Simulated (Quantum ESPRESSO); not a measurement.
# Ag3Au4 in Quantum ESPRESSO: work function with PBE

Aim: the work function of Ag3Au4 with PBE.

Program: Quantum ESPRESSO 7.5. These are calculated values, not measurements. Logs are shortened: lines on timing, memory, paths and dates and some standing lists are left out, and cuts for length are marked.

## Step 1: Starting point

The cell holds a slab with vacuum, 7 atoms: a = 2.915 Å, b = 2.915 Å, c = 29.192 Å, α = 90.00°, β = 90.00°, γ = 120.00°.

## Step 2: Work function, PBE

The input, pw.in:

```
&CONTROL
  calculation = 'scf'
  prefix = 'pwscf'
  outdir = './tmp'
  pseudo_dir = './pseudo'
  tprnfor = .true.
  disk_io = 'low'
/
&SYSTEM
  ibrav = 0
  celldm(1) = 8
  nat = 7
  ntyp = 2
  ecutwfc = 82
  nbnd = 84
  occupations = 'smearing'
  smearing = 'fd'
  degauss = 0.00367493
/
&ELECTRONS
  conv_thr = 7d-09
  electron_maxstep = 150
  mixing_beta = 0.3
  mixing_mode = 'local-TF'
/
ATOMIC_SPECIES
Au   196.9666 Au.upf
Ag   107.8682 Ag.upf
CELL_PARAMETERS alat
  0.6886104678464  -0.0000000000000   0.0000000000000
 -0.3443052339259   0.5963541584684   0.0000000000000
  0.0000000000000   0.0000000000000   6.8955924956326
ATOMIC_POSITIONS crystal
Au     0.3333333333    0.6666666667    0.2569203796
Ag     0.6666666667    0.3333333333    0.3379469198
Au     0.0000000000    0.0000000000    0.4189734599
Ag     0.3333333334    0.6666666667    0.5000000000
Au     0.6666666667    0.3333333333    0.5810265401
Ag     0.0000000000    0.0000000000    0.6620530802
Au     0.3333333334    0.6666666667    0.7430796204
K_POINTS automatic
10 10 1 0 0 0
```

The input, pp_density.in:

```
&INPUTPP
  prefix = 'pwscf'
  outdir = './tmp'
  filplot = 'density.dat'
  plot_num = 0
/
&PLOT
  nfile = 1
  filepp(1) = 'density.dat'
  iflag = 3
  output_format = 6
  fileout = 'density.cube'
/
```

The input, pp_potential.in:

```
&INPUTPP
  prefix = 'pwscf'
  outdir = './tmp'
  filplot = 'potential.dat'
  plot_num = 11
/
&PLOT
  nfile = 1
  filepp(1) = 'potential.dat'
  iflag = 3
  output_format = 6
  fileout = 'potential.cube'
/
```

The input, pp_elf.in:

```
&INPUTPP
  prefix = 'pwscf'
  outdir = './tmp'
  filplot = 'elf.dat'
  plot_num = 8
/
&PLOT
  nfile = 1
  filepp(1) = 'elf.dat'
  iflag = 3
  output_format = 6
  fileout = 'elf.cube'
/
```

Potentials or basis: PseudoDojo 0.4.1 SR PBE standard.

Launch:

```sh
$ OMP_NUM_THREADS=1 mpirun -n 2 pw.x -nk 2 -in pw.in > pw.out
$ OMP_NUM_THREADS=1 mpirun -n 1 pp.x -in pp_density.in > pp_density.out
$ OMP_NUM_THREADS=1 mpirun -n 1 pp.x -in pp_potential.in > pp_potential.out
$ OMP_NUM_THREADS=1 mpirun -n 1 pp.x -in pp_elf.in > pp_elf.out
```

pw.out:

```text
This program is part of the open-source Quantum ESPRESSO suite
     for quantum simulation of materials; please cite
[... 6 lines left out ...]
     using ibrav=0 with symmetry is DISCOURAGED, use correct ibrav instead

     K-points division:     npool     =       2
     Subspace diagonalization in iterative solution of the eigenvalue problem:
     a serial algorithm will be used

     G-vector sticks info
     --------------------
     sticks:   dense  smooth     PW     G-vecs:    dense   smooth      PW
     Sum         685     685    199               145219   145219   22821

     Using Slab Decomposition

     bravais-lattice index     =            0
     lattice parameter (alat)  =       8.0000  a.u.
     unit-cell volume          =    1449.8378 (a.u.)^3
     number of atoms/cell      =            7
     number of atomic types    =            2
     number of electrons       =       133.00
     number of Kohn-Sham states=           84
     kinetic-energy cutoff     =      82.0000  Ry
     charge density cutoff     =     328.0000  Ry
     scf convergence threshold =      7.0E-09
     mixing beta               =       0.3000
     number of iterations used =            8  local-TF  mixing
     Exchange-correlation= PBE
                           (   1   4   3   4   0   0   0)

     celldm(1)=   8.000000  celldm(2)=   0.000000  celldm(3)=   0.000000
     celldm(4)=   0.000000  celldm(5)=   0.000000  celldm(6)=   0.000000

     crystal axes: (cart. coord. in units of alat)
               a(1) = (   0.688610  -0.000000   0.000000 )
               a(2) = (  -0.344305   0.596354   0.000000 )
               a(3) = (   0.000000   0.000000   6.895592 )

     reciprocal axes: (cart. coord. in units 2 pi/alat)
               b(1) = (  1.452200  0.838428 -0.000000 )
               b(2) = (  0.000000  1.676856 -0.000000 )
               b(3) = ( -0.000000 -0.000000  0.145020 )

     PseudoPot. # 1 for Au read from file:
     Au.upf
     Pseudo is Norm-conserving + core correction, Zval = 19.0
     Generated using ONCVPSP code by D. R. Hamann
     Using radial grid of 1356 points,  7 beta functions with:
                l(1) =   0
                l(2) =   0
                l(3) =   1
                l(4) =   1
                l(5) =   2
                l(6) =   2
                l(7) =   3

     PseudoPot. # 2 for Ag read from file:
     Ag.upf
     Pseudo is Norm-conserving + core correction, Zval = 19.0
     Generated using ONCVPSP code by D. R. Hamann
     Using radial grid of 1538 points,  6 beta functions with:
                l(1) =   0
                l(2) =   0
                l(3) =   1
                l(4) =   1
                l(5) =   2
                l(6) =   2

     atomic species   valence    mass     pseudopotential
     Au               19.00   196.96660     Au( 1.00)
     Ag               19.00   107.86820     Ag( 1.00)

     12 Sym. Ops., with inversion, found ( 6 have fractional translation)

   Cartesian axes

     site n.     atom                  positions (alat units)
         1        Au     tau(   1) = (  -0.0000000   0.3975694   1.7716182  )
         2        Ag     tau(   2) = (   0.3443052   0.1987847   2.3303442  )
         3        Au     tau(   3) = (   0.0000000   0.0000000   2.8890702  )
         4        Ag     tau(   4) = (   0.0000000   0.3975694   3.4477962  )
         5        Au     tau(   5) = (   0.3443052   0.1987847   4.0065222  )
         6        Ag     tau(   6) = (   0.0000000   0.0000000   4.5652483  )
         7        Au     tau(   7) = (   0.0000000   0.3975694   5.1239743  )

     number of k points=    14  Fermi-Dirac smearing, width (Ry)=  0.0037
                       cart. coord. in units 2pi/alat
        k(    1) = (   0.0000000   0.0000000   0.0000000), wk =   0.0200000
        k(    2) = (   0.0000000   0.1676856   0.0000000), wk =   0.1200000
        k(    3) = (   0.0000000   0.3353712   0.0000000), wk =   0.1200000
        k(    4) = (   0.0000000   0.5030568   0.0000000), wk =   0.1200000
        k(    5) = (   0.0000000   0.6707424   0.0000000), wk =   0.1200000
        k(    6) = (   0.0000000  -0.8384280   0.0000000), wk =   0.0600000
        k(    7) = (   0.1452200   0.2515284   0.0000000), wk =   0.1200000
        k(    8) = (   0.1452200   0.4192140   0.0000000), wk =   0.2400000
        k(    9) = (   0.1452200   0.5868996   0.0000000), wk =   0.2400000
        k(   10) = (   0.1452200   0.7545852   0.0000000), wk =   0.2400000
        k(   11) = (   0.2904400   0.5030568   0.0000000), wk =   0.1200000
        k(   12) = (   0.2904400   0.6707424   0.0000000), wk =   0.2400000
        k(   13) = (   0.2904400   0.8384280   0.0000000), wk =   0.1200000
        k(   14) = (   0.4356599   0.7545852   0.0000000), wk =   0.1200000

     Dense  grid:   145219 G-vectors     FFT dimensions: (  36,  36, 320)

     Initial potential from superposition of free atoms

     starting charge     132.9982, renormalised to     133.0000

     negative rho (up, down):  2.061E-05 0.000E+00
     Starting wfcs are   70 randomized atomic wfcs +   14 random wfcs

     Self-consistent Calculation

     iteration #  1     ecut=    82.00 Ry     beta= 0.30
     Davidson diagonalization with overlap
     ethr =  1.00E-02,  avg # of iterations =  6.9

     Threshold (ethr) on eigenvalues was too large:
     Diagonalizing with lowered threshold

     Davidson diagonalization with overlap
     ethr =  3.09E-04,  avg # of iterations =  2.6

     negative rho (up, down):  7.027E-04 0.000E+00

     total energy              =   -2115.73220335 Ry
     estimated scf accuracy    <       0.41805412 Ry

     iteration #  2     ecut=    82.00 Ry     beta= 0.30
     Davidson diagonalization with overlap
     ethr =  3.14E-04,  avg # of iterations =  1.1

     negative rho (up, down):  2.567E-03 0.000E+00

     total energy              =   -2115.65175484 Ry
     estimated scf accuracy    <       0.19296725 Ry

     iteration #  3     ecut=    82.00 Ry     beta= 0.30
     Davidson diagonalization with overlap
     ethr =  1.45E-04,  avg # of iterations =  3.0
[... 78 lines left out ...]
     iteration # 12     ecut=    82.00 Ry     beta= 0.30
     Davidson diagonalization with overlap
     ethr =  6.55E-11,  avg # of iterations =  2.9

     negative rho (up, down):  5.443E-07 0.000E+00

     total energy              =   -2115.68727244 Ry
     estimated scf accuracy    <       0.00000001 Ry

     iteration # 13     ecut=    82.00 Ry     beta= 0.30
     Davidson diagonalization with overlap
     ethr =  8.47E-12,  avg # of iterations =  2.0

     End of self-consistent calculation

          k = 0.0000 0.0000 0.0000 ( 18021 PWs)   bands (ev):

   -96.9411 -96.9411 -96.7828 -96.7828 -83.4356 -83.4063 -83.4063 -48.3338
   -48.3312 -48.2040 -48.2040 -48.2039 -48.2039 -48.0856 -48.0856 -48.0846
   -48.0846 -48.0846 -48.0846 -46.8982 -46.8752 -46.8750 -46.8637 -46.8637
   -46.8348 -46.8348 -46.8348 -46.8348  -0.0994   0.2940   0.8780   1.0422
     2.0279   2.1263   2.1853   3.8014   3.8014   3.8424   3.8434   3.8762
     3.8762   3.9323   3.9323   3.9359   4.0078   4.0078   4.1558   4.1558
     4.2072   4.3620   4.3620   4.4140   4.4140   4.9460   4.9460   5.0272
     5.0356   5.0356   5.0833   5.0833   5.7392   5.7392   5.9327   5.9327
     6.1138   6.1138   6.1900   6.1900   6.3388   8.0021   8.5244  12.6312
    13.2464  13.4163  14.6855  15.0108  16.7136  17.1802  19.1057  19.8737
    22.0537  22.5173  23.1279  23.4835

          k = 0.0000 0.1677 0.0000 ( 18049 PWs)   bands (ev):

   -96.9405 -96.9405 -96.7821 -96.7821 -83.4346 -83.4053 -83.4053 -48.3318
   -48.3296 -48.2182 -48.2182 -48.2076 -48.2075 -48.0988 -48.0988 -48.0882
   -48.0882 -48.0839 -48.0839 -46.8970 -46.8746 -46.8739 -46.8738 -46.8664
   -46.8455 -46.8455 -46.8375 -46.8375   0.1915   0.5802   1.1677   1.3355
     2.2242   2.3300   2.4035   3.6009   3.6605   3.7031   3.8315   3.8454
     3.9225   3.9313   3.9893   4.0036   4.0650   4.0774   4.1223   4.1564
     4.2699   4.3350   4.3771   4.4829   4.5754   4.5951   4.8897   4.9060
     4.9949   5.0593   5.1495   5.2158   5.3085   5.6984   5.7332   5.7454
     5.9196   6.1006   6.1857   6.2891   7.1999   8.5881   9.2739  12.7607
    13.4606  13.6353  14.9185  15.1988  16.9486  17.3762  19.3611  20.0413
    22.2370  22.6665  22.9365  23.2363
[... 31 lines left out ...]
   -96.9351 -96.9351 -96.7767 -96.7767 -83.4264 -83.3972 -83.3972 -48.3383
   -48.3376 -48.3160 -48.3151 -48.2382 -48.2381 -48.2182 -48.2182 -48.1187
   -48.1187 -48.0694 -48.0694 -46.9641 -46.9353 -46.9353 -46.8893 -46.8875
   -46.8648 -46.8648 -46.8605 -46.8605   1.9217   2.1504   2.2657   2.3671
     2.4138   2.5166   2.5491   2.6302   2.7245   3.0080   3.5176   3.7228
     3.8827   3.9339   3.9567   4.1707   4.3627   4.4369   4.4922   4.9774
     5.0692   5.1987   5.3490   5.3885   5.4458   5.5414   5.7110   5.7844
     5.9671   6.0678   6.1292   6.4782   6.5053   6.5632   6.5821   6.5852
     6.9481   7.2002   7.5876   9.1947  10.5782  12.0290  12.5806  12.9683
    13.5428  14.0075  14.9053  15.4075  16.1080  16.8365  16.9902  17.3421
    17.8604  18.2553  18.6997  19.3467

          k = 0.0000-0.8384 0.0000 ( 18178 PWs)   bands (ev):

   -96.9344 -96.9344 -96.7760 -96.7760 -83.4255 -83.3962 -83.3962 -48.3524
   -48.3516 -48.3143 -48.3133 -48.2418 -48.2417 -48.2322 -48.2322 -48.1223
   -48.1223 -48.0677 -48.0677 -46.9746 -46.9459 -46.9458 -46.8920 -46.8864
   -46.8638 -46.8637 -46.8632 -46.8632   1.8842   2.1263   2.1461   2.2772
     2.3795   2.4416   2.4946   2.5354   2.5995   2.9308   3.4608   3.6848
     3.7937   3.8733   3.9054   4.1291   4.4118   4.5381   4.6290   5.2014
     5.2190   5.3051   5.5461   5.5784   5.5801   5.6522   5.7295   5.8844
     5.9562   6.1432   6.3343   6.7479   6.7614   6.8521   6.8526   8.2324
     8.8080   9.2904   9.3973   9.7786   9.9205   9.9467  11.6327  11.9196
    12.4222  13.1871  14.2318  15.2462  15.3508  17.0596  17.1191  18.0230
    18.0870  18.5742  18.7904  19.2661

          k = 0.1452 0.2515 0.0000 ( 18116 PWs)   bands (ev):

   -96.9393 -96.9393 -96.7810 -96.7810 -83.4329 -83.4036 -83.4036 -48.3283
   -48.3266 -48.2430 -48.2428 -48.2152 -48.2151 -48.1234 -48.1234 -48.0957
   -48.0957 -48.0808 -48.0808 -46.8950 -46.8928 -46.8722 -46.8721 -46.8719
   -46.8640 -46.8640 -46.8432 -46.8432   0.7371   1.1055   1.6865   1.8579
     2.5619   2.6712   2.7646   3.3784   3.4236   3.5200   3.6351   3.6833
     3.7097   3.8476   3.9769   4.1086   4.1227   4.2055   4.2207   4.2941
     4.3271   4.3448   4.3864   4.3985   4.5682   4.6207   4.9502   4.9976
     4.9989   5.1146   5.1669   5.3331   5.3393   5.4205   5.4684   5.8679
     5.9507   6.0196   6.0926   6.8765   7.9496   9.3767  10.3577  13.0456
    13.8911  14.0919  15.3841  15.5875  17.4090  17.7631  19.8514  20.2800
    21.5523  21.5732  21.9083  22.0379
[... 87 lines left out ...]
   -96.9337 -96.9337 -96.7753 -96.7753 -83.4244 -83.3951 -83.3951 -48.3209
   -48.3204 -48.3118 -48.3117 -48.2933 -48.2930 -48.2010 -48.2010 -48.1736
   -48.1736 -48.0658 -48.0658 -46.9512 -46.9306 -46.9224 -46.9224 -46.9018
   -46.9018 -46.8851 -46.8625 -46.8625   2.6683   2.7323   2.8934   2.9027
     3.0188   3.0894   3.2371   3.2735   3.2888   3.3089   3.3697   3.4406
     3.6273   3.8317   3.9361   3.9827   4.1333   4.3009   4.4792   4.4877
     4.6819   4.6841   4.8712   4.9019   5.0721   5.1057   5.1901   5.2119
     5.5860   5.7400   5.7852   5.9786   6.0150   6.1178   6.1554   9.9669
    10.2972  10.8159  11.3343  12.1676  12.1868  12.6547  12.7312  12.9445
    13.5630  13.7647  14.0701  14.5578  14.6702  14.8721  15.9943  16.3804
    16.7394  17.3064  18.0087  18.1148

     the Fermi energy is     8.5558 ev

!    total energy              =   -2115.68727243 Ry
     estimated scf accuracy    <          2.3E-09 Ry
     smearing contrib. (-TS)   =      -0.00122069 Ry
     internal energy E=F+TS    =   -2115.68605175 Ry

     The total energy is F=E-TS. E is the sum of the following terms:
     one-electron contribution =  -15565.03211315 Ry
     hartree contribution      =    7807.59533786 Ry
     xc contribution           =    -347.34296282 Ry
     ewald contribution        =    5989.09368637 Ry

     convergence has been achieved in  13 iterations

     Forces acting on atoms (cartesian axes, Ry/au):

     atom    1 type  1   force =    -0.00000000   -0.00000000   -0.00417093
     atom    2 type  2   force =     0.00000000   -0.00000000    0.00257979
     atom    3 type  1   force =     0.00000000    0.00000000   -0.00128018
     atom    4 type  2   force =    -0.00000000   -0.00000000    0.00000000
     atom    5 type  1   force =     0.00000000    0.00000000    0.00128018
     atom    6 type  2   force =     0.00000000    0.00000000   -0.00257979
     atom    7 type  1   force =    -0.00000000    0.00000000    0.00417093

     Total force =     0.007168     Total SCF correction =     0.000356

=------------------------------------------------------------------------------=
   JOB DONE.
=------------------------------------------------------------------------------=
```

Wall time 6.7 min (2 MPI ranks of Arm Neoverse V1, shared host); peak memory 1 GiB.

Results:

- Free energy: -28785.3918 eV
- Largest force: 0.107 eV/Å
- Band gap on the k mesh: none (metal or under the smearing width)
- Work function of the upper face: 4.86 eV
- Work function of the lower face: 4.86 eV

Forces on the atoms (eV/Å):
```
Au   0.000  0.000 -0.107
Ag   0.000  0.000  0.066
Au   0.000  0.000 -0.033
Ag   0.000  0.000  0.000
Au   0.000  0.000  0.033
Ag   0.000  0.000 -0.066
Au   0.000  0.000  0.107
```

Levels at points of the mesh, in eV from the Fermi level:
```tsv
k point	band 64	band 65	band 66	band 67	band 68	band 69	band 70	band 71
(0.00, 0.00, 0.00)	-2.62	-2.44	-2.44	-2.37	-2.37	-2.22	-0.55	-0.03
(0.00, -0.50, 0.00)	-0.32	0.25	0.73	0.84	1.22	1.36	1.39	3.08
```

Spin-orbit coupling is left out, which matters for the levels of Au.
